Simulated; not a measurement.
Wires are cut from relaxed bulk AlP (F-43m, 20.87 Å³/atom, gap on the mesh 1.63 eV); atoms and period are relaxed, and energies count from that bulk.

Theory: DFT PBE, scalar-relativistic, plane waves, PAW.

Cutoff 420 eV, Gaussian smearing of 0.05 eV, energies at zero smearing, symmetry of each start kept, collinear spin where a moment is listed.

```csv
start,atoms,k mesh,excess energy (eV per host atom),line energy (eV/Å),period (Å),gap on the mesh (eV),size of the moment (μB per cell)
"[110] wire, 14 host atoms a period*",14,1×1×9,0.549,2.049,3.755,0.14,0.00
"[110] wire, 16 host atoms a period*",16,1×1×9,0.483,2.028,3.811,0,0.22
```

* ends far from its start.

An odd mesh misses points on the zone edge, so a gap read on it can be too wide.

Gaps under about 0.2 eV rest on few k points and may close between them. Each run keeps its start's symmetry and one magnetic start, so lower states can exist.

Cost: 2 runs of about 47 core-minutes in all, on Intel Xeon 6975P-C (Granite Rapids) (shared hosts).